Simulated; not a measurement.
CuO:

```xyz
4
Lattice="2.8795 0.0000 0.0000 0.0391 2.8793 0.0000 0.0175 0.0172 5.1763" Properties=species:S:1:pos:R:3 pbc="T T T"
Cu    0.0195    1.4396    0.0000
Cu    1.4485    0.0086    2.5882
O     2.8881    0.0177    3.8817
O     0.0479    2.8788    1.2947
```

The cell comes from a database or a generator and needn't be the stable form of this composition.

Base run:

- Program: an electronic-structure code
- Functional: PBEsol
- Potentials or basis: all-electron LAPW, scalar-relativistic
- Cutoff: 447 eV
- Density cutoff: 1787 eV
- Basis error allowed: 0.001 eV/atom
- k mesh: 9 × 9 × 5
- Occupations: fermi-dirac, width 0.05 eV
- Spin: no spin polarisation

Its results: pressure -2.0 GPa; largest force 0.013 eV/Å.

**Question.** After a change of settings the same cell gave: pressure 0.3 GPa; largest force 0.011 eV/Å. Which change was it?
A. basis error allowed from 0.001 eV/atom to 0.002 eV/atom
B. potentials or basis from all-electron LAPW, scalar-relativistic to all-electron PAW datasets made for the crystal
C. potentials or basis from all-electron LAPW, scalar-relativistic to all-electron LAPW, non-relativistic; basis error allowed from 0.001 eV/atom to 0.002 eV/atom
D. functional from PBEsol to LDA; basis error allowed from 0.001 eV/atom to 0.002 eV/atom

**Answer.** C.

Caveats: the run has no spin polarisation.

Not every run made on this cell is shown here.

Run times: 6 timed runs behind this (inputs of 4 atoms) took 67 to 97 s of wall time each (median 75 s), on 2 threads of various AMD EPYC, Arm Neoverse and Intel Xeon processors. For example: PBEsol single point, 68 s; PBEsol band structure (3 runs), 67 to 78 s each; LDA band structure, 77 s. Each time covers all that its run computed. The hosts were shared, so the times are rough. The program was a development build.
